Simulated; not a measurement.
## CeTe₃

The computed numbers are results of PBE, scalar-relativistic (no spin polarisation) in a plane-wave PAW code at 420 eV, 6×8×8 k-mesh, Gaussian smearing of 0.05 eV. The datasets are the program's generated set soft_2.

Space group Cmcm (No. 63). a = 4.439 Å, b = 26.834 Å, c = 4.413 Å, α = 90.00°, β = 90.00°, γ = 90.00°
| atom | site | symmetry | x | y | z |
| --- | --- | --- | --- | --- | --- |
| Ce | 4c | m2m | 0.5000 | 0.6714 | 0.7500 |
| Te | 4c | m2m | 0.5000 | 0.5812 | 0.2500 |
| Te | 4c | m2m | 0.5000 | 0.9188 | 0.2500 |
| Te | 4c | m2m | 0.5000 | 0.7939 | 0.7500 |

The chain of runs began from a cell as deposited in COD, expanded in volume. The relaxation changed the space group from Ama2 to Cmcm (read at 0.02 Å), so the results may not describe the measured structure.

The cell above was scaled in volume, and shape and atoms were relaxed at each volume within its symmetry. Energies are counted from the cell above.

The cell is relaxed to zero pressure at this level.

```csv
V (Å³/atom),ΔE (meV/atom),P (GPa)
31.05,4.0,0.98
31.54,?,?
32.20,0.3,0.20
32.85,0.0,0.00
33.51,0.2,-0.08
34.17,0.5,-0.09
35.15,1.0,-0.08
36.14,1.4,-0.06
```

(1) Fill in the withheld row.

(2) Can a bulk modulus be trusted from these points?

Answers:

(1) ΔE (meV/atom): 1.8, P (GPa): 0.58.

(2) No. The energies are smooth (scatter 0.11 meV/atom), but the pressures don't fall steadily as the cell grows, and the fit's B0′ of 29.0 is out of the usual range: the curve is too flat or too lopsided over this range, as for soft or weakly bound crystals, and a third-order form can't fix it.

The fit puts its minimum at 33.00 Å³/atom, 0.5 % over the cell above, so zero pressure fixes the volume only loosely here.

Scalar-relativistic only: spin–orbit splittings of the heavy atoms' levels are missing. Spin polarisation wasn't allowed in this run, so with an open shell this may not be the ground state. The structure is built of weakly bound layers, and this functional has no dispersion term, so their spacing and all that hangs on it (volume, the soft elastic constants, low modes, dielectric constants) are poorly given. The run is a metal.

Wall times with 8 atoms in the input, where recorded: PBE fixed-volume relaxation (7 runs), 1.8 to 3.1 min each; PBE single point, 2.8 min. They ran on 4 threads of Intel Xeon Platinum 8375C (Ice Lake). Launch command: `dft run input.yaml --threads 4 --pin off --max-ram 8192MiB --backend cpu --events-out ev --progress --plain --runs-dir out`. The times give a sense of scale, and aren't a controlled comparison. The hosts were shared, and the program was a development build.
